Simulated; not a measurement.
## AlGaAs2: pressure against volume

AlGaAs2, R3m, a = 4.009 Å, c = 19.633 Å. The structure is a Materials Project entry; whether it is the stable form wasn't checked. The program: PBEsol, PAW, 420 eV, Γ-centred 12×12×12 mesh on 4 atoms, Gaussian smearing 0.02 eV; no spin polarisation. Shape and atoms are relaxed at each volume; pressure is positive in compression.

```
V (Å³/atom) P (GPa)
     20.035        ?
     20.718     8.19
     21.401     5.00
     22.084     2.29
     22.767    -0.02
     23.450    -1.97
     24.133    -3.62
     25.044    -5.44
```

**Question.** Take V0 = 22.767 Å³/atom, count pressures from its P0 = -0.02 GPa, fit the third-order Birch–Murnaghan form to the other rows, and predict the missing pressure.

**Answer.** With the Eulerian strain f = ½[(V0/V)^(2/3) − 1] and y = (P − P0)/[3f(1 + 2f)^(5/2)], the form is the line y = B0 + 1.5 B0 (B0′ − 4) f. Rows (f, y): 0.03245, 72.1; 0.02106, 71.7; 0.01026, 71.3; -0.00976, 70.0; -0.01905, 69.4; -0.03079, 68.8. Means f = 0.0006950, y = 70.550; Σ(Δf)² = 0.003005, ΣΔfΔy = 0.1634; the slope is their ratio. y = 70.51 + 54.36 f GPa, so B0 = 70.5 GPa and B0′ = 4 + 2 × (54.36)/(3 × 70.51) = 4.51. At V = 20.035, f = 0.04448, y = 72.93 and P = 12.02 GPa. The run gave 11.95 GPa, so the fit is 0.07 GPa too high, a small miss on the scale of the series.

Wall-clock times with 4 atoms in the input, where recorded: PBEsol fixed-volume relaxation (7 runs), 50 s to 1.7 min each on one thread of Intel Xeon Platinum 8488C (Sapphire Rapids); PBEsol cell relaxation, 93 s on 2 threads of Intel Xeon at 2.7 GHz. Each time covers all that its run computed. The hosts were shared, so the times are rough. The program was a development build.
